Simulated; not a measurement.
**Tl2O: computed properties**

Level of theory: DFT PBE+D3(BJ), scalar-relativistic, plane waves, PAW.

Cutoff 420 eV; k points 12×12×12 on the computed 6-atom cell (Γ-centred); Gaussian smearing, width 0.02 eV; no spin polarisation.

The structure is relaxed at this level of theory with its symmetry kept. Whether it is the stable form of this composition wasn't checked.

The structure is trigonal, space group R-3m (No. 166). The conventional cell has a = 3.570 Å, b = 3.570 Å, c = 37.734 Å, α = 90.00°, β = 90.00°, γ = 120.00°. Tl (site symmetry 3m) has 3 O at 2.56 Å as nearest neighbours. Tl (site symmetry 3m) is surrounded by 3 O at 2.55 Å. O (site symmetry 3m) has 6 Tl at 2.55 to 2.56 Å as nearest neighbours.

| Property | Result |
| --- | --- |
| Volume per atom | 23.13 Å³ |
| Kohn–Sham band gap | 0.41 eV |
| Löwdin character of the top 1 eV of the valence band | O 2p 52 %, Tl 6s 29 %, Tl 6p 17 % |
| Löwdin character of the lowest 1 eV of the conduction band | Tl 6p 71 %, Tl 6s 9 %, O 2p 9 % |
| Bader charges (e) | Tl (2 in the cell) 0.56, Tl (2 in the cell) 0.56, O (2 in the cell) -1.12 |

Spin-orbit coupling is left out, which matters for the bands of heavy elements.

Cost: 1 run of about 5.4 core-minutes, on Arm Neoverse V1 (shared hosts).